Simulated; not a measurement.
**Sr3Ti2O7 — ⁸⁷Sr nuclear quadrupole resonance**

Cell: an entry of the Crystallography Open Database (COD), atoms as given.

Space group I4/mmm (No. 139); a = 3.8990, c = 20.4000 Å.

```
site  Wyckoff  site symmetry       x       y       z
 Sr1       2b          4/mmm  0.0000  0.0000  0.5000
 Sr2       4e            4mm  0.0000  0.0000  0.3150
  Ti       4e            4mm  0.0000  0.0000  0.0950
  O6       2a          4/mmm  0.0000  0.0000  0.0000
  O7       4e            4mm  0.0000  0.0000  0.1900
  O9       8g           2mm.  0.0000  0.5000  0.0950
```

One atom of each set is listed; the run and its k-mesh use a cell of 12 atoms with edges of 10.57, 10.57, 10.57 Å.

Method: Kohn–Sham DFT, PBE, plane waves and PAW, scalar-relativistic, 420 eV cutoff, Γ-centred 7×7×7 k-points, Fermi–Dirac smearing 0.02 eV.

⁸⁷Sr: I = 9/2, Q = 305.0 mb (year-2017 value). Static lattice, zero field.

Task: Predict the zero-field ⁸⁷Sr lines of each site.

Result: For I = 9/2 and η = 0 the lines are |C_Q|/24 times 1, 2, 3 and 4; η shifts the lowest up most.

| site | atoms | V_zz (10²¹ V/m²) | C_Q (MHz) | η | line frequencies (MHz) |
| --- | --- | --- | --- | --- | --- |
| Sr1 | 1 | 0.48 | 3.54 | 0.00 | 0.148, 0.295, 0.443, 0.591 |
| Sr2 | 2 | -3.10 | -22.8 | 0.00 | 0.952, 1.90, 2.86, 3.81 |

An axis of threefold or higher order runs through Sr1 and Sr2, so V_zz lies along it and η is zero.

At this cell the principal stresses reach 6 GPa in size with PBE, which can matter for small gradients. The largest force is 1.1 eV/Å, so the atoms aren't at the calculated equilibrium and relaxing them would move these values. Without spin–orbit coupling (the program notes it for Sr) the gradients can shift by some per cent, and by up to a factor of two, as the program warns.

The run took 35 s of wall time (35 s of CPU time) and 0.71 GiB at its peak, on 1 thread of Intel Xeon Platinum 8259CL CPU @ 2.50GHz (Skylake/Cascade Lake) (x86_64; 44 cores open to the job, memory cap 2.5 GiB, no GPU), a shared host with a load of 0.6 a core.
